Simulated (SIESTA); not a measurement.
Set up this calculation in SIESTA 5.4.2, as the native input.

```yaml
Task: band structure
Functional: LDA
Potentials_or_basis: PseudoDojo 0.4 standard (LDA files)
Basis: DZP (energy shift 0.003 Ry)
Grid_cutoff: 500 Ry
Energy_shift: 0.003 Ry
k_mesh: 10 × 10 × 10
Occupations: fermi-dirac, width 0.05 eV
Spin: no spin polarisation
```

SiC (Moissanite 3C):

```xyz
2
Lattice="0.0000 2.1790 2.1790 2.1790 0.0000 2.1790 2.1790 2.1790 0.0000" Properties=species:S:1:pos:R:3 pbc="T T T"
Si    0.0000    0.0000    0.0000
C     3.2685    3.2685    3.2685
```

The input as run:

SiC.fdf

```
SystemName                      SiC
SystemLabel                     SiC
NumberOfSpecies                 2
NumberOfAtoms                   2
%block ChemicalSpeciesLabel
  1  14 Si
  2   6 C
%endblock ChemicalSpeciesLabel

LatticeConstant                 1.0 Ang
%block LatticeVectors
     0.0000000000     2.1790000000     2.1790000000
     2.1790000000     0.0000000000     2.1790000000
     2.1790000000     2.1790000000     0.0000000000
%endblock LatticeVectors
AtomicCoordinatesFormat         Fractional
%block AtomicCoordinatesAndAtomicSpecies
     0.0000000000     0.0000000000     0.0000000000  1  Si
     0.7500000000     0.7500000000     0.7500000000  2  C
%endblock AtomicCoordinatesAndAtomicSpecies

%block kgrid.MonkhorstPack
   10   0   0  0.0
    0  10   0  0.0
    0   0  10  0.0
%endblock kgrid.MonkhorstPack
XC.Functional                   LDA
XC.Authors                      PW92
PAO.BasisSize                   DZP
PAO.EnergyShift                 0.003 Ry
Mesh.Cutoff                     500 Ry
OccupationFunction              FD
ElectronicTemperature           0.05 eV
MaxSCFIterations                120
SCF.MustConverge                false
SCF.Mixer.Method                Pulay
SCF.Mixer.Weight                0.25
SCF.Mixer.History               8
SCF.DM.Tolerance                5.0e-05
SCF.H.Tolerance                 1.0e-03 eV
WriteForces                     true
Charge.Mulliken                 end
BandLinesScale                  ReciprocalLatticeVectors
%block BandLines
    1    0.000000   0.000000   0.000000  \Gamma
   12    0.500000   0.000000   0.500000  X
    6    0.500000   0.250000   0.750000  W
    4    0.375000   0.375000   0.750000  K
   13    0.000000   0.000000   0.000000  \Gamma
   11    0.500000   0.500000   0.500000  L
    8    0.625000   0.250000   0.625000  U
    4    0.500000   0.250000   0.750000  W
    9    0.500000   0.500000   0.500000  L
    8    0.375000   0.375000   0.750000  K
    1    0.625000   0.250000   0.625000  U
    4    0.500000   0.000000   0.500000  X
%endblock BandLines
```

Potentials or basis: PseudoDojo 0.4 standard (LDA files), DZP (energy shift 0.003 Ry).

The run is started by

```console
$ siesta SiC.fdf > SiC.out 2>&1
```

Results of the run:

The pressure is -2.1 GPa and the band gap on the k mesh is 1.31 eV, indirect (least direct gap 4.52 eV). The band gap along the path is 1.31 eV, indirect (least direct gap 4.52 eV).

Caveat: the basis of atomic orbitals isn't converged, which shifts pressures, moduli and gaps.

Wall time 43 s on 1 thread of Arm Neoverse V1 (shared host), peak memory 0.2 GiB.
